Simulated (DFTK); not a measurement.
Crystal: HfS2.

```
Hf S
1.0
     3.63966    0.00000    0.00000
    -1.81983    3.15204    0.00000
     0.00000    0.00000    6.05556
Hf S
1 2
Cartesian
  0.0000 0.0000 0.0000
  0.0000 2.1014 1.4294
  1.8198 1.0507 4.6262
```

The cell is a database's computed one.

Base run:

| Property | Result |
| --- | --- |
| Program | DFTK 0.8.2 |
| Functional | RPBE |
| Potentials or basis | SG15 1.2 (PBE) |
| Cutoff | 1225 eV |
| k mesh | 7 × 7 × 4 |
| Occupations | fermi-dirac, width 0.05 eV |
| Spin | no spin polarisation |

Its results: band gap on the k mesh 1.32 eV, indirect (least direct gap 2.00 eV); pressure 5.0 GPa; largest force 0.416 eV/Å.

The run is repeated on the same cell with these changes: functional from RPBE to BLYP. What comes out?

Band gap on the k mesh 1.23 eV, indirect (least direct gap 1.89 eV); pressure 4.6 GPa; largest force 0.320 eV/Å.

Caveats: the potentials were made for another functional, which shifts forces and pressure; spin-orbit coupling is left out, which moves the levels of the heavy elements; an odd mesh through Γ misses points on the zone boundary, where band edges often lie; this functional lacks dispersion, which binds the layers, so the pressure and a relaxed spacing across them are unreliable.

Wall time of the runs with 3 atoms in the input: BLYP single point, 8 min; RPBE single point, 8.2 min. They ran on one thread of Intel Xeon Platinum 8259CL (Skylake/Cascade Lake). Launch command: `julia --threads=1 run.jl`. The times give a sense of scale, and aren't a controlled comparison. The hosts were shared with other jobs.
